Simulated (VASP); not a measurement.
**Nb2N: equation of state with PBE**

Nb2N:

```xyz
3
Lattice="3.1574 0.0000 0.0000 -1.5787 2.7344 0.0000 0.0000 0.0000 4.8567" Properties=species:S:1:pos:R:3 pbc="T T T"
Nb    0.0000    1.8229    3.6308
Nb    1.5787    0.9115    1.2259
N     0.0000    0.0000    2.4283
```

The cell comes from a database or a generator and needn't be the stable form of this composition.

```
Program             : VASP 6.6.1
Task                : equation of state
Functional          : PBE
Potentials or basis : VASP PAW PBE potentials, release 64 (Nb_sv, N)
Cutoff              : 520 eV
k mesh              : 10 × 10 × 6
Occupations         : fermi-dirac, width 0.05 eV
Spin                : no spin polarisation
```

```
Equilibrium volume                        : 13.77 Å³/atom
Bulk modulus at fixed shape and positions : 254 GPa
Pressure derivative of the bulk modulus   : 4.4
```

Energy against volume, from the lowest point:
```csv
volume (Å³/atom),energy (meV/atom)
13.138,24.63
13.418,7.15
13.697,0.00
13.977,2.11
14.257,12.53
14.536,30.41
14.816,54.96
```

All runs of the series together: 4.2 min on 1 thread of Intel(R) Xeon(R) 6975P-C (Granite Rapids), on a shared host.

Caveat: the cell was scaled at fixed shape and fractional positions, which overstates the stiffness of a crystal with free parameters, most of all of layers and chains.
